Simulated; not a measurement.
Crystal: ZnO (zincite).

```
Zn O
1.0
     3.24931    0.00000    0.00000
    -1.62465    2.81398    0.00000
     0.00000    0.00000    5.20571
Zn O
2 2
Cartesian
  1.6247 0.9380 0.0000
  0.0000 1.8760 2.6029
  0.0000 1.8760 4.5759
  1.6247 0.9380 1.9730
```

| Item | Value |
| --- | --- |
| Program | unnamed code |
| Task | relaxation of cell and atoms |
| Functional | exchange-only PBE |
| Potentials or basis | built-in PAW |
| Cutoff | 420 eV (not typed: the program's choice for these potentials) |
| k mesh | 9 × 9 × 5 |
| Occupations | fermi-dirac, width 0.05 eV |
| Spin | no spin polarisation |

At the start: volume 11.90 Å³/atom.

Q: Where does the relaxation end?

A: It ends after 10 steps and the volume is 13.90 Å³/atom (+16.8 %); space group P6_3mc (No. 186, to 0.05 Å).

Step by step:
| step | energy change (eV) | largest force (eV/Å) | volume (Å³) |
| --- | --- | --- | --- |
| 1 | 0.0000 | 0.0783 | 47.60 |
| 2 | -0.3062 | 0.0377 | 51.21 |
| 3 | -0.3825 | 0.0336 | 54.19 |
| 4 | -0.3826 | 0.0270 | 54.77 |
| 5 | -0.3825 | 0.0056 | 54.82 |
| 6 | -0.3825 | 0.0000 | 54.82 |
| 7 | -0.4466 | 0.0009 | 54.82 |
| 8 | -0.4471 | 0.0010 | 55.51 |
| 9 | -0.4468 | 0.0008 | 55.61 |
| 10 | -0.4503 | 0.0005 | 55.61 |

Final structure:
```xyz
4
Lattice="3.4099 0.0000 0.0000 -1.7049 2.9531 0.0000 0.0000 0.0000 5.5228" Properties=species:S:1:pos:R:3 pbc="T T T"
Zn    1.7049    0.9844    0.0019
Zn    0.0000    1.9687    2.7633
O     0.0000    1.9687    4.8527
O     1.7049    0.9844    2.0913
```

Caveat: the volume moved by over 15 %; the plane-wave basis is chosen anew once the cell has moved, so the energies of steps on either side of that aren't comparable; the pressure holds a Pulay correction of +0.6 GPa for the finite cutoff; the volume moved by +17 % from the deposited cell, more than functionals usually miss; the PAW data sets come from PBE, with cores solved anew for the run's functional, which leaves a small shift of forces and pressure.

The run behind this (4 atoms in its input) needed 11 s of wall time on 2 threads of Intel Xeon 6975P-C (Granite Rapids), with a peak memory of 0.4 GiB. The command was `dft run input.yaml --threads 2 --pin off --max-ram 5120MiB --backend cpu --events-out ev --progress --plain --runs-dir out`. The host was shared, and the program was a development build.
